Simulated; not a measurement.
# Quadrupolar parameters in Sr3ZnPtO6

The cell is a refined structure from the COD, relaxed with PBE at fixed cell and then changed (all 2 Mg of one site replaced by Zn, ions relaxed).

Space group R-3c:H (No. 167); a = 9.6432, c = 11.1112 Å, γ = 120.00°.

| site | Wyckoff | site symmetry | x | y | z |
| --- | --- | --- | --- | --- | --- |
| Sr | 18e | .2 | 0.0317 | 0.3333 | 0.5833 |
| Zn | 6a | 32 | 0.0000 | 0.0000 | 0.2500 |
| Pt | 6b | -3. | 0.0000 | 0.0000 | 0.0000 |
| O | 36f | 1 | 0.8414 | 0.3548 | 0.4473 |

One atom of each set is listed; the run and its k-mesh use a cell of 22 atoms with edges of 6.69, 6.69, 6.69 Å.

Level of theory: DFT, PBE, plane waves and PAW, scalar-relativistic, 420 eV cutoff, Γ-centred 3×3×3 k-points, Fermi–Dirac smearing 0.02 eV.

V_zz is the principal component of the electric field gradient with the largest magnitude, η = (V_xx − V_yy)/V_zz and C_Q = eQV_zz/h. ν_Q = 3|C_Q|/[2I(2I − 1)].

⁸⁷Sr: I = 9/2, Q = 305.0 mb; 67Zn: I = 5/2, Q = 122.0 mb; ¹⁷O: I = 5/2, Q = -25.58 mb. Q values from Pyykkö, Mol. Phys. 116, 1328 (2018).

```json
{"site": "Sr", "atoms": "6", "first shell": "8 O at 2.46–2.73 Å", "C_Q (MHz)": "27.3", "η": "0.28", "ν_Q (MHz)": "1.14"}
{"site": "Zn", "atoms": "2", "first shell": "6 O at 2.20 Å", "C_Q (MHz)": "-10.2", "η": "0.00", "ν_Q (MHz)": "1.53"}
{"site": "O", "atoms": "12", "first shell": "1 Pt at 2.03 Å, 1 Zn at 2.20 Å; also 4 Sr at 2.46–2.73 Å", "C_Q (MHz)": "-6.24", "η": "0.46", "ν_Q (MHz)": "0.937"}
```

An axis of threefold or higher order runs through Zn, so V_zz lies along it and η is zero. At O V_zz points along the shorter of its two bonds, to Pt (within 3°).

Pt has no stable isotope with a ground-state quadrupole moment in the table, so these sites are left out.

At this cell the principal stresses reach 6 GPa in size with PBE, which can matter for small gradients. Without spin–orbit coupling the gradients at and beside Pt can be off by some per cent, at some sites by more.

The relaxation (3 steps) took 51 s of wall time (51 s of CPU time) and 0.71 GiB at its peak, on 1 thread of Arm Neoverse V1 (aarch64; 8 cores open to the job, memory cap 3.0 GiB, no GPU), a shared host with a load of 0.3 a core.
